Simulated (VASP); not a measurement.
Input of a VASP 6.6.1 run:

The input INCAR:

```
SYSTEM = CaMn2P2
PREC = Accurate ; ENCUT = 600
EDIFF = 1E-6 ; ISMEAR = -1
SIGMA = 0.05 ; LREAL = .FALSE.
LASPH = .TRUE. ; NELM = 100
ALGO = Fast ; ISIF = 3
LWAVE = .FALSE. ; LCHARG = .FALSE.
ISPIN = 2 ; MAGMOM = 4 4 0 0 0
LORBIT = 11 ; LMAXMIX = 4
GGA = PE ; IBRION = 2
NSW = 40 ; EDIFFG = -0.02
```

File KPOINTS:

```
regular mesh
0
G
  6 6 3
  0 0 0
```

The input POSCAR:

```
CaMn2P2
1.0
    3.7945547274      0.0000000000      0.0000000000
   -1.8972773637      3.2861807900      0.0000000000
    0.0000000000      0.0000000000      6.7817440000
Mn Ca P
2 1 2
Direct
    0.6666666667      0.3333333333      0.3833500000
    0.3333333333      0.6666666667      0.6166500000
    0.0000000000      0.0000000000      0.0000000000
    0.3333333333      0.6666666667      0.2819950000
    0.6666666667      0.3333333333      0.7180050000
```

Potentials or basis: VASP PAW PBE potentials, release 64 (Mn_pv, Ca_sv, P).

Command:

```bash
$ cat potpaw_PBE.64/Mn_pv/POTCAR potpaw_PBE.64/Ca_sv/POTCAR potpaw_PBE.64/P/POTCAR > POTCAR
$ mpirun -np 1 vasp_std > vasp.out
```

(1) Predict the relaxed volume.

(2) What does it give for the net moment?

(3) Predict the site moments.

Answers

(1) 16.85 Å³/atom.

(2) 3.81 μB per cell.

(3) Mn +1.96; Ca -0.00; P -0.10 μB.

The PBE cell relaxation behind this (5 atoms in its input) took 3 min on one MPI rank of AMD EPYC 9R45 (Zen 5). The host was shared with other jobs.
